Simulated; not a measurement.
# Cu$_{2}$WS$_{4}$ single point

Input file of the program:

```yaml
crystal:
  lattice:
    - [-2.71511241, 2.71511241, 5.02135311]
    - [2.71511241, -2.71511241, 5.02135311]
    - [2.71511241, 2.71511241, -5.02135311]
  atoms:
    - { symbol: W, position: [0.0, 0.0, 0.0] }
    - { symbol: Cu, position: [0.0, 0.5, 0.5] }
    - { symbol: Cu, position: [0.5, 0.0, 0.5] }
    - { symbol: S, position: [0.357, 0.357, 0.4762] }
    - { symbol: S, position: [0.643, 0.1192, 0.0] }
    - { symbol: S, position: [0.8808, 0.8808, 0.5238] }
    - { symbol: S, position: [0.1192, 0.643, 0.0] }
  symmetry: { detect: false, time_reversal: true }
kpoints:
  mp_grid: { grid: [5, 5, 5], shift: [0, 0, 0] }
  band_path:
    path:
      - [0.0, 0.0, 0.0]
      - [0.0, 0.0, 0.5]
      - [0.25, 0.25, 0.25]
      - [0.0, 0.5, 0.0]
      - [0.0, 0.0, 0.0]
      - [0.5, 0.5, -0.5]
      - [0.32309272, 0.67690728, -0.32309272]
      - [-0.32309272, 0.32309272, 0.32309272]
      - [0.0, 0.0, 0.0]
      - [0.0, 0.0, 0.5]
      - [-0.14618544, 0.14618544, 0.5]
    npoints: 6
magnetization:
  spin_polarized: true
scf:
  occupations: { method: fermi_dirac }
  lower_state_search: "off"
  max_iter: 200
hamiltonian:
  pseudopotentials: { kind: paw }
  xc: lda
total_charge: 1
basis:
  ecutwfc: 420
  fft_grid_basis: typed
output:
  forces: true
  stress: true
  eigenvalues: true
  bader: true
  populations: true
  elf: true
  write_potential: true
  volumetric_format: npy
  dos:
    e_range: [-12, 8]
    de: 0.05
    projected: { site_lists: { Cu: [Cu], S: [S], W: [W] } }
checkpoint:
  read: saved_state
```

The run starts from an earlier solution of this cell. The state carries no moments; the state need not be the lowest.

Output (shortened):

```
band count auto-derived: 48 (N_el = 75.0; filled up to band 38; 45 by the electrons, moments and atoms)
Pseudopotentials: kind: paw
Pseudopotential: W, paw, valence charge 14, recommended cutoff 420 eV (normal), W.paw
Pseudopotential: Cu, paw, valence charge 19, recommended cutoff 420 eV (normal), Cu.paw
Pseudopotential: S, paw, valence charge 6, recommended cutoff 420 eV (normal), S.paw
Functional definition: SPW92
  exchange = slater_x
  correlation = pw_c
Crystal: 7 atoms, lattice volume = 148.066 Å³
Basis set: ecut = 420 eV, 2889 PW (Γ)
Bands: 48, of which v1, the nominal top of the filled ones, is band 38 counted from 1 (37 counted from 0)
Symmetry: 1 space group operations
k-points: 63 of 125 (time reversal used)
Initial density: read from a saved state, or passed on in memory by an earlier SCF of this step, an earlier step, the calling program or the single point that the run made first
Functional: x = slater, c = lda
SCF iter   1: F=—  Δρ=1.75e-3  dr2=1.69e-3  dr2_m=0.00e0  M=0.000 μB ∫|m|=0.000 μB
SCF iter   2: F=—  Δρ=1.25e-3  dr2=7.94e-4  dr2_m=0.00e0  M=0.000 μB ∫|m|=0.000 μB
SCF iter   3: F=—  Δρ=4.88e-4  dr2=9.14e-4  dr2_m=0.00e0  M=0.000 μB ∫|m|=0.000 μB
SCF iter   4: F=—  Δρ=5.82e-5  dr2=2.37e-5  dr2_m=0.00e0  M=0.000 μB ∫|m|=0.000 μB
SCF iter   5: F=—  Δρ=3.99e-5  dr2=8.31e-6  dr2_m=0.00e0  M=0.000 μB ∫|m|=0.000 μB
SCF iter   6: F=—  Δρ=2.52e-5  dr2=2.89e-6  dr2_m=0.00e0  M=0.000 μB ∫|m|=0.000 μB
SCF iter   7: F=—  Δρ=1.39e-5  dr2=8.99e-7  dr2_m=0.00e0  M=0.000 μB ∫|m|=0.000 μB
SCF iter   8: F=—  Δρ=6.66e-6  dr2=1.98e-7  dr2_m=0.00e0  M=0.000 μB ∫|m|=0.000 μB
SCF iter   9: F=-26728.7892 eV  Δρ=8.62e-7  dr2=6.94e-9  dr2_m=0.00e0  M=0.000 μB ∫|m|=0.000 μB
Magnetization: 0.0000 μB (37.5000 up, 37.5000 down)
Absolute magnetization: 0.0000 μB (∫|ρ↑−ρ↓|)
Spin contamination: 0.0000 ħ² per cell (⟨S²⟩ above its minimum at these occupations)
Per-site moments (μB) at R_I (Å): [(0.0, 0.9008), (0.0, 0.9334), (0.0, 0.9334), (0.0, 0.9008), (0.0, 0.9008), (0.0, 0.9008), (0.0, 0.9008)]
Free energy (F): -26728.7892 eV
Harris-Foulkes:  -26728.7892 eV  (|F-HF|=5.60e-10)
Internal energy: -26728.6398 eV  (E = F + TS)
E sigma→0 (E₀):  -26728.7145 eV
Entropy (-TS):   -0.1494 eV (-21.340 meV/atom)
Fermi energy:    6.2768 eV
--- Per-component energies (eV) ---
  E_band       = -1412.8367
  E_kinetic    = 1465.5756
  E_local      = -15336.7442  (includes V_loc(G=0)·N_el)
  E_nonlocal   = 909.6593
  E_hartree    = 6701.7701
  E_xc         = -816.8461
  E_vxc        = -806.1443  (∫ρ·V_xc dr)
  E_paw        = -13767.2288  (= ΣΔE_a)
  E_vpaw       = -1048.7315  (= ΣTr[D̂ρ^β])
  E_aug_tail   = 0.0003  (compensation charges beyond the density's cutoff)
  E_ewald      = -5886.6214
  E_core_change = 1.7953  (= ΣΔE_core)
  E_smearing   = -0.1494  (= −TS)
  E_deformation_potential = 13.1553  (in the stress; not in F)
--- Forces (eV/Å), atoms counted from 1 ---
  atom   1  W      0.0000     0.0000     0.0000
  atom   2  Cu     0.0000     0.0000     0.0000
  atom   3  Cu     0.0000     0.0000     0.0000
  atom   4  S      0.6334     0.6334     0.7457
  atom   5  S      0.6334    -0.6334    -0.7457
  atom   6  S     -0.6334    -0.6334     0.7457
  atom   7  S     -0.6334     0.6334    -0.7457
--- Stress (GPa, compression-positive) ---
        1.9021       0.0000       0.0000
        0.0000       1.9020       0.0000
        0.0000       0.0000       2.8184
  P = ⅓ Tr σ = 2.2075 GPa (22.075 kbar)
--- Löwdin populations: 7 sites ---
  site symbol       q [e]    m [muB]
     0      W     13.3965     0.0000
     1     Cu     18.2031     0.0000
     2     Cu     18.2031     0.0000
     3      S      6.1511     0.0000
     4      S      6.1511     0.0000
     5      S      6.1511     0.0000
     6      S      6.1511     0.0000
  spilling = 0.0079 (of n_electrons = 75.0000)
--- Bader charges: 7 sites ---
  site symbol  charge [e]  shift [e]    m [muB]
     0      W      1.5973     0.0022     0.0000
     1     Cu      0.5311     0.0005     0.0000
     2     Cu      0.5311     0.0005     0.0000
     3      S     -0.4149     0.0008     0.0000
     4      S     -0.4149     0.0008     0.0000
     5      S     -0.4149     0.0008     0.0000
     6      S     -0.4149     0.0008     0.0000
```

Origin: a database entry at a rescaled volume. Caveats: the input typed no starting moments; the k mesh is coarse if the cell is a metal; charged cell with a uniform background.

Timing: the run behind this (7 atoms in its input) needed 2.4 min of wall time on one thread (processor not recorded). The program was a development build.
